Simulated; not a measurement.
Input, command and steps of a relaxation.

```yaml
crystal:
  lattice:
    - [-3.1288175891, 3.1288175891, 2.4995395702]
    - [3.1288175891, -3.1288175891, 2.4995395702]
    - [3.1288175891, 3.1288175891, -2.4995395702]
  atoms:
    - { symbol: Zr, position: [0.1624983412, 0.6624983412, 0.8249966824] }
    - { symbol: Zr, position: [0.6624983412, 0.8375016588, 0.5] }
    - { symbol: Zr, position: [0.8375016588, 0.3375016588, 0.1750033176] }
    - { symbol: Zr, position: [0.3375016588, 0.1624983412, 0.5] }
    - { symbol: Ni, position: [0.75, 0.75, 0.0] }
    - { symbol: Ni, position: [0.25, 0.25, 0.0] }
basis:
  ecutwfc: 420
kpoints:
  mp_grid: { grid: [10, 10, 10] }
hamiltonian:
  xc: pbesol
scf:
  occupations: { method: gaussian, width: 0.1 }
output:
  forces: true
  stress: true
  eigenvalues: true
relax:
  adjacent_minimum: "off"
  f_tol: 0.008
  max_steps: 50
  cell: { stress_tol: 0.08, p_target: 12.0 }
```

```bash
dft run input.yaml --threads 1 --pin off --max-ram 2560MiB --backend cpu --events-out ev --progress --plain --runs-dir out
```

Level of theory: DFT PBEsol, scalar-relativistic, plane waves, PAW.

Of 5 frames 4 are shown, positions in Å and forces in eV/Å; the SCF threshold varies from step to step. Steps run on the plane waves of an earlier cell, with a Pulay correction in the pressure. The basis is chosen afresh for the last frame, the zero of the energies, and at times for earlier ones too; energy and pressure can step there, also at an unchanged geometry. Where two frames share a geometry here, they differ by under 2 meV/atom and 0.3 GPa. The relaxation lowers the enthalpy F + PV at the target pressure, so the free energy itself can rise. The mark taken_back stands on steps that the optimiser undid.

```xyz
6
Lattice="-3.1288 3.1288 2.4995 3.1288 -3.1288 2.4995 3.1288 3.1288 -2.4995" Properties=species:S:1:pos:R:3:forces:R:3 pbc="T T T" step=1 free_energy_over_end_meV_per_atom=1.62 pressure_GPa=12.37
Zr    4.1457    1.0169    0.0000   -0.0713   -0.0713    0.0000
Zr    2.1120    1.0169    2.4995    0.0713   -0.0713    0.0000
Zr   -1.0169    2.1120    2.4995    0.0713    0.0713    0.0000
Zr    1.0169    2.1120    0.0000   -0.0713    0.0713    0.0000
Ni    0.0000    0.0000    3.7493    0.0000    0.0000    0.0000
Ni    0.0000    0.0000    1.2498    0.0000    0.0000    0.0000
6
Lattice="-3.1331 3.1331 2.4941 3.1331 -3.1331 2.4941 3.1331 3.1331 -2.4941" Properties=species:S:1:pos:R:3:forces:R:3 pbc="T T T" step=2 free_energy_over_end_meV_per_atom=1.32 pressure_GPa=11.97 taken_back
Zr    4.1360    1.0029    0.0000    0.1221    0.1221    0.0000
Zr    2.1302    1.0029    2.4941   -0.1221    0.1221    0.0000
Zr   -1.0029    2.1302    2.4941   -0.1221   -0.1221    0.0000
Zr    1.0029    2.1302    0.0000    0.1221   -0.1221    0.0000
Ni    0.0000    0.0000    3.7411    0.0000    0.0000    0.0000
Ni    0.0000    0.0000    1.2470    0.0000    0.0000    0.0000
6
Lattice="-3.1350 3.1350 2.4946 3.1350 -3.1350 2.4946 3.1350 3.1350 -2.4946" Properties=species:S:1:pos:R:3:forces:R:3 pbc="T T T" step=3 free_energy_over_end_meV_per_atom=-1.21 pressure_GPa=11.88
Zr    4.1480    1.0129    0.0000    0.0012    0.0012    0.0000
Zr    2.1221    1.0129    2.4946   -0.0012    0.0012    0.0000
Zr   -1.0129    2.1221    2.4946   -0.0012   -0.0012    0.0000
Zr    1.0129    2.1221    0.0000    0.0012   -0.0012    0.0000
Ni    0.0000    0.0000    3.7419    0.0000    0.0000    0.0000
Ni    0.0000    0.0000    1.2473    0.0000    0.0000    0.0000
6
Lattice="-3.1355 3.1355 2.4914 3.1355 -3.1355 2.4914 3.1355 3.1355 -2.4914" Properties=species:S:1:pos:R:3:forces:R:3 pbc="T T T" step=5 free_energy_over_end_meV_per_atom=0.00 pressure_GPa=12.04
Zr    4.1482    1.0127    0.0000    0.0026    0.0026    0.0000
Zr    2.1228    1.0127    2.4914   -0.0026    0.0026    0.0000
Zr   -1.0127    2.1228    2.4914   -0.0026   -0.0026    0.0000
Zr    1.0127    2.1228    0.0000    0.0026   -0.0026    0.0000
Ni    0.0000    0.0000    3.7371    0.0000    0.0000    0.0000
Ni    0.0000    0.0000    1.2457    0.0000    0.0000    0.0000
```

Time: 2.7 min on 1 thread of Arm Neoverse V1, on a shared host, peak memory 0.64 GiB.

Spin polarisation was left out, and a magnetic state may lie lower.